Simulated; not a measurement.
# LuN (Fm-3m): relaxation of cell and atoms with PBEsol

Aim: the relaxation of cell and atoms of LuN with PBEsol.

All numbers are computed with an electronic-structure code; they aren't measurements. Logs are shortened: lines on timing, memory, paths and dates and some standing lists are left out, and cuts for length are marked.

## (1) The crystal as given

Symmetry: Fm-3m, No. 225, cubic system. Conventional cell: a = 4.766 Å, b = 4.766 Å, c = 4.766 Å, α = 90.00°, β = 90.00°, γ = 90.00°. Around Lu (site symmetry m-3m) lie 6 N at 2.38 Å. Around N (site symmetry m-3m) lie 6 Lu at 2.38 Å.

## (2) Relaxation of cell and atoms, PBEsol, target pressure 30 GPa, at which the enthalpy is minimised

input.yaml reads:

```yaml
crystal:
  lattice:
    - [0.0, 2.383, 2.383]
    - [2.383, 0.0, 2.383]
    - [2.383, 2.383, 0.0]
  atoms:
    - { symbol: Lu, position: [0.0, 0.0, 0.0] }
    - { symbol: "N", position: [0.5, 0.5, 0.5] }
kpoints:
  mp_grid: { grid: [10, 10, 10] }
scf:
  occupations: { method: fermi_dirac, width: 0.05 }
hamiltonian:
  xc: pbesol
  pseudopotentials: { kind: all_electron, lapw: { basis_error: 0.001 } }
output:
  forces: true
  stress: true
relax:
  f_tol: 0.005
  max_steps: 60
  cell: { p_target: 30 }
```

Potentials or basis: all-electron LAPW, scalar-relativistic.

On the command line:

```sh
dft run input.yaml --threads 1 --pin off --max-ram 3072MiB --backend cpu --events-out ev --progress --plain --runs-dir out
```

The program printed:

```text
Warning: RAYON_NUM_THREADS=1 ignored (pool sized by the plan → 1); use --threads N
The last accepted step is kept in <dir> (removed where the run ends without a failure and the disk answers)
LAPW: plane waves up to 9.288 Å⁻¹, error target 1.0e-3 eV per atom; small_component_spin mean_spin; N in spheres of 0.975 Å, 7 of its electrons in bands, Dirac shells []; Lu in spheres of 1.337 Å, 41 of its electrons in bands, Dirac shells [] (how accurate: hamiltonian.pseudopotentials.lapw.basis_error, Limitations)
Engine: dft, x86_64-unknown-linux-gnu
Pseudopotentials: kind: all_electron
Pseudopotential: Lu, LAPW, valence charge 41, lapw/all_electron/scalar/gaussian/Lu, Koelling and Harmon's equation, gaussian nucleus
Pseudopotential: N, LAPW, valence charge 7, lapw/all_electron/scalar/gaussian/N, Koelling and Harmon's equation, gaussian nucleus
Functional definition: PBEsol
  exchange = pbesol_x
  correlation = pbesol_c
Crystal: 2 atoms, lattice volume = 27.065 Å³
Basis set: ecut = 328.69373367984036 eV, 339 PW (Γ), exchange–correlation at level 2
Bands: 29, of which v1, the nominal top of the filled ones, is band 24 counted from 1 (23 counted from 0)
Symmetry: 48 space group operations
Space group: Fm-3m (ITA 225), of the structure as read, at distance tolerance 3.0e-5 Å
k-points: 47 of 1000
Non-local potential: Lu, projectors of the file, none
Non-local potential: N, projectors of the file, none
Initial density: superposition of atomic densities (chi_scale 0.1, normalization cell, long waves kept (reshape's long-wave potential 0.00 eV rms))
Initial wavefunctions: plane waves of lowest kinetic energy (no species holds an atomic orbital)
Functional: x = pbesol(κ = 0.804, μ = 0.12345679012345678), c = pbesol(β = 0.046)
iter 1 solved again at ethr=1.19e-2 eV; its pass at ethr=1.00e-1 eV (dr2=5.71e0 eV) is discarded
SCF iter   1: F=—  HF=-397612.792106 eV  |F-HF|=—  |Δ(HF+E_count)|=         —  Δρ=1.21e-1  dr2=5.71e0  ethr=1.19e-2  ⟨swp⟩=2.0  Hψ=8401  notcnv=0
preconditioner: auto → none  [insulator: Δε(μ)=1.032 eV  Ē_g=14.394 eV  σ=0.050 eV  W_gap=1.00  n_scr=14 (ndim 8)  ℏωp=37.8 eV  f_vac=0.000  D(μ)=0.00/eV (n_scr^D=0)  ε∞_Penn≈7.9]
SCF iter   2: F=—  HF=-397612.359111 eV  |F-HF|=—  |Δ(HF+E_count)|=   4.33e-1  Δρ=9.36e-2  dr2=2.97e0  ethr=1.19e-2  ⟨swp⟩=3.0  Hψ=4170  notcnv=0
iter 3 solved again at ethr=2.65e-4 eV; its pass at ethr=6.18e-3 eV (dr2=1.27e-1 eV) is discarded
SCF iter   3: F=—  HF=-397610.621984 eV  |F-HF|=—  |Δ(HF+E_count)|=    1.74e0  Δρ=1.86e-2  dr2=1.28e-1  ethr=2.65e-4  ⟨swp⟩=2.0  Hψ=6934  notcnv=0
SCF iter   4: F=—  HF=-397610.609141 eV  |F-HF|=—  |Δ(HF+E_count)|=         —  Δρ=2.09e-3  dr2=8.42e-4  ethr=2.65e-4  ⟨swp⟩=2.0  Hψ=4340  notcnv=0
[... 37 lines left out ...]
iter 1 solved again at ethr=1.97e-9 eV; its pass at ethr=1.00e-1 eV (dr2=9.45e-7 eV) is discarded
SCF iter   1: F=—  HF=-397610.358366 eV  |F-HF|=—  |Δ(HF+E_count)|=         —  Δρ=6.53e-5  dr2=3.28e-7  ethr=1.97e-9  ⟨swp⟩=5.0  Hψ=7691  notcnv=0
preconditioner: auto → none  [insulator: Δε(μ)=0.324 eV  Ē_g=15.757 eV  σ=0.050 eV  W_gap=0.53  n_scr=14 (ndim 8)  ℏωp=41.1 eV  f_vac=0.000  D(μ)=0.14/eV (n_scr^D=0)  ε∞_Penn≈7.8]
SCF iter   2: F=—  HF=-397610.358369 eV  |F-HF|=—  |Δ(HF+E_count)|=   2.37e-6  Δρ=1.34e-4  dr2=5.46e-6  ethr=6.82e-10  ⟨swp⟩=3.0  Hψ=4596  notcnv=0
SCF iter   3: F=—  HF=-397610.358356 eV  |F-HF|=—  |Δ(HF+E_count)|=   1.23e-5  Δρ=2.51e-5  dr2=7.11e-8  ethr=6.82e-10  ⟨swp⟩=3.0  Hψ=4513  notcnv=0
SCF iter   4: F=—  HF=-397610.358356 eV  |F-HF|=—  |Δ(HF+E_count)|=   1.29e-7  Δρ=1.99e-5  dr2=1.17e-7  ethr=1.48e-10  ⟨swp⟩=3.0  Hψ=4136  notcnv=0
iter 5 solved again at ethr=1.00e-12 eV; its pass at ethr=1.48e-10 eV (dr2=2.64e-10 eV) is discarded
SCF iter   5: F=-397610.358356 eV  HF=-397610.358356 eV  |F-HF|=5.82e-11  |Δ(HF+E_count)|=   5.38e-8  Δρ=1.73e-6  dr2=2.64e-10  ethr=4.69e-12 (applied; sched 1.00e-12)  ⟨swp⟩=2.0  Hψ=6809  notcnv=0
SCF 4 converged in 5 iterations: F = -397610.358356 eV  dr2 = 2.64e-10
relax step   4: F+E_penalty+E_count = -397610.35835607 eV  Δ(F+E_penalty+E_count) = -1.927e-2 eV  max|allowed force component| = 2.958e-31 eV/Å  Δτ_max = 0.0000 Å  P = +30.021 GPa  Ω = 22.889 Å³  (5 SCF iters, accepted)
iter 1 solved again at ethr=1.00e-12 eV; its pass at ethr=1.00e-1 eV (dr2=2.65e-10 eV) is discarded
SCF iter   1: F=—  HF=-397610.358356 eV  |F-HF|=—  |Δ(HF+E_count)|=         —  Δρ=1.74e-6  dr2=2.64e-10  ethr=6.80e-12 (applied; sched 1.00e-12)  ⟨swp⟩=3.9  Hψ=7125  notcnv=0
preconditioner: auto → none  [insulator: Δε(μ)=0.323 eV  Ē_g=15.753 eV  σ=0.050 eV  W_gap=0.53  n_scr=14 (ndim 8)  ℏωp=41.1 eV  f_vac=0.000  D(μ)=0.14/eV (n_scr^D=0)  ε∞_Penn≈7.8]
SCF iter   2: F=-397610.358356 eV  HF=-397610.358356 eV  |F-HF|=1.11e-9  |Δ(HF+E_count)|=   3.94e-7  Δρ=8.39e-7  dr2=1.12e-10  ethr=7.81e-12 (applied; sched 1.00e-12)  ⟨swp⟩=3.0  Hψ=4507  notcnv=0
SCF 5 converged in 2 iterations: F = -397610.358356 eV  dr2 = 1.12e-10
relax step   5: F+E_penalty+E_count = -397610.35835631 eV  Δ(F+E_penalty+E_count) = -2.491e-7 eV  max|allowed force component| = 1.841e-30 eV/Å  Δτ_max = 0.0000 Å  P = +30.021 GPa  Ω = 22.889 Å³  stress off target by 2.14e-2 GPa  SCF on the basis re-selected at this cell (its energy is not comparable with the rows above)  (2 SCF iters)
basis re-selected at this cell: Δ(F+E_penalty+E_count) = -2.491e-7 eV, ΔP = -0.000 GPa vs the last step (what re-selecting the basis moved, after the strain that the cell walked since its last selection, with what the two solves' SCF thresholds leave and, on support functions, any second-order correction that the steps lacked; it is no measure of the basis error at this ecutwfc). This SCF's stress stands 2.14e-2 GPa from its target on what of the cell is left free (relax.cell.stress_tol is 5.00e-2 GPa) and its largest allowed force component is 1.84e-30 eV/Å (relax.f_tol is 5.00e-3 eV/Å): within both
SCF converged after 2 iterations
Free energy (F): -397610.358356 eV
Harris-Foulkes:  -397610.358356 eV  (|F-HF|=1.11e-9)
Internal energy: -397610.357302 eV  (E = F + TS)
E sigma→0 (E₀):  -397610.357829 eV
Entropy (-TS):   -0.001054 eV (-0.527 meV/atom)
Fermi energy:    21.485113 eV
--- Per-component energies (eV) ---
  E_band       = -4003.352432
  E_kinetic    = 440834.135741
  E_xc         = -8273.714719
  E_electrostatic = -830170.778324  (all electrons and nuclei)
  E_smearing   = -0.001054  (= −TS)
  E_closure    = 0.000000  (closes the sum)
  E_atoms      = -397593.207544  (free atoms, spherical and without spin; not in F)
  Σ components = -397610.358356   (vs F -397610.358356, Δ=0.00e0)
  Basis errors (estimates in eV, not in F): energy 3.9e-4 per atom: plane waves 3.6e-4 (2.0e-4 summed), levels above the bands 7.0e-55, relativity 5.0e-8, radial functions 2.7e-5, core shells 2.2e-6; eigenvalues (radial functions only) 2.8e-6; not estimated: angular momenta, meshes, grids; target (lapw.basis_error) 1.0e-3; muffin-tin radii N 0.922 Å, Lu 1.264 Å
--- Forces (eV/Å), atoms counted from 1 ---
  atom   1  Lu    -0.00000000    -0.00000000     0.00000000
  atom   2  N      0.00000000    -0.00000000     0.00000000
  max |Σ_I F_I| component: 2.70e-30 eV/Å
--- Stress (GPa, compression-positive) ---
       30.021388      -0.000000      -0.000000
       -0.000000      30.021388      -0.000000
       -0.000000      -0.000000      30.021388
  P = ⅓ Tr σ = 30.0214 GPa (300.214 kbar)
--- Relaxed structure (4 steps of the walk, 4 accepted, 1 SCFs on fresh bases) ---
  F+E_penalty+E_count = -397610.35835631 eV   max|allowed force component| = 1.841e-30 eV/Å   (the final SCF, on the basis selected at the relaxed cell)
  cell:  # Å, volume = 22.8893 Å³
    - [-1.3566428034060157e-33, 2.253552511549429, 2.253552511549429]
    - [2.253552511549429, -3.8215290281960414e-34, 2.253552511549429]
    - [2.253552511549429, 2.253552511549429, -3.885221175082887e-34]
  atoms:
    - { symbol: Lu, position: [1.8857895664723226e-33, -2.640105393061252e-33, -5.926767208913002e-34] }
    - { symbol: N, position: [0.5, 0.5, 0.5] }
```

Wall time 35 s (1 thread of AMD EPYC 7R13 (Zen 3), shared host); peak memory 0.39 GiB.

What came out:

- Free energy: -397610.3584 eV
- Relaxed volume: 11.44 Å³/atom
- Relaxed cell: a = 3.187 Å, b = 3.187 Å, c = 3.187 Å, α = 60.00°, β = 60.00°, γ = 60.00°
- Space group after relaxing (to 0.05 Å): Fm-3m (No. 225)
- Energy change on relaxing (the enthalpy is what falls): +117.9 meV/atom
- Ionic steps: 5
- Pressure after relaxing: 30.0 GPa

The path:
```tsv
step	energy change (eV)	largest force (eV/Å)	volume (Å³)
1	0.0000	0.0000	27.06
2	0.1660	0.0000	23.30
3	0.2550	0.0000	22.79
4	0.2357	0.0000	22.89
5	0.2357	0.0000	22.89
```

Final structure:
```
Lu N
1.0
     0.00000    2.25355    2.25355
     2.25355    0.00000    2.25355
     2.25355    2.25355    0.00000
Lu N
1 1
Direct
  0.00000 0.00000 0.00000
  0.50000 0.50000 0.50000
```

Caveat: the volume moved by over 15 %. The run has no spin-orbit coupling, so splittings on Lu are missing.
